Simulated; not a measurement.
# SiO2 (P4_2/mnm), random displacements

Level of theory: DFT PBE, scalar-relativistic, plane waves, PAW. Cutoff 420 eV, Γ-centred 6×6×8 k-points, Gaussian smearing of 0.05 eV. No spin polarisation. Energies are free energies at this smearing, counted from the undisturbed cell; pressure is positive in compression.

Zero of the scan (relaxed at this level; this rutile-type form isn't the usual structure):

```
CELL_PARAMETERS angstrom
4.23612 0.00000 0.00000
0.00000 4.23612 0.00000
0.00000 0.00000 2.69048
ATOMIC_POSITIONS crystal
Si 0.50000 0.50000 0.50000
Si 0.00000 0.00000 0.00000
O 0.69302 0.69302 0.00000
O 0.19302 0.80698 0.50000
O 0.30698 0.30698 0.00000
O 0.80698 0.19302 0.50000
```

The atoms are displaced (Å, in the unstrained cell):

```csv
atom,ux,uy,uz
Si1,0.136,-0.064,-0.015
Si2,-0.236,-0.256,-0.014
O3,0.047,-0.134,0.061
O4,0.051,0.042,-0.041
O5,-0.060,0.300,-0.022
O6,0.062,0.113,0.030
```

Strain (Voigt, engineering shear): (0.0166, -0.0449, 0.0083, -0.0550, -0.0268, 0.0524).

(1) What are the energy change, the stress and the forces?

Results:

(1) ΔE = 558.1 meV/atom; stress (xx, yy, zz, yz, xz, xy; compression positive) (21.77, 57.55, 7.29, 12.87, 4.30, 6.34) GPa; gap on the mesh 3.14 eV.
| atom | Fx (eV/Å) | Fy | Fz |
| --- | --- | --- | --- |
| Si1 | -8.87 | -0.03 | 0.52 |
| Si2 | 7.88 | 4.06 | 0.06 |
| O3 | 0.31 | 2.61 | -0.72 |
| O4 | -2.11 | 2.01 | 1.25 |
| O5 | 2.08 | -3.68 | -0.62 |
| O6 | 0.72 | -4.96 | -0.49 |

Cost: 1 run of about 0.068 core-minutes, on AMD EPYC 9R45 (Zen 5) (shared hosts).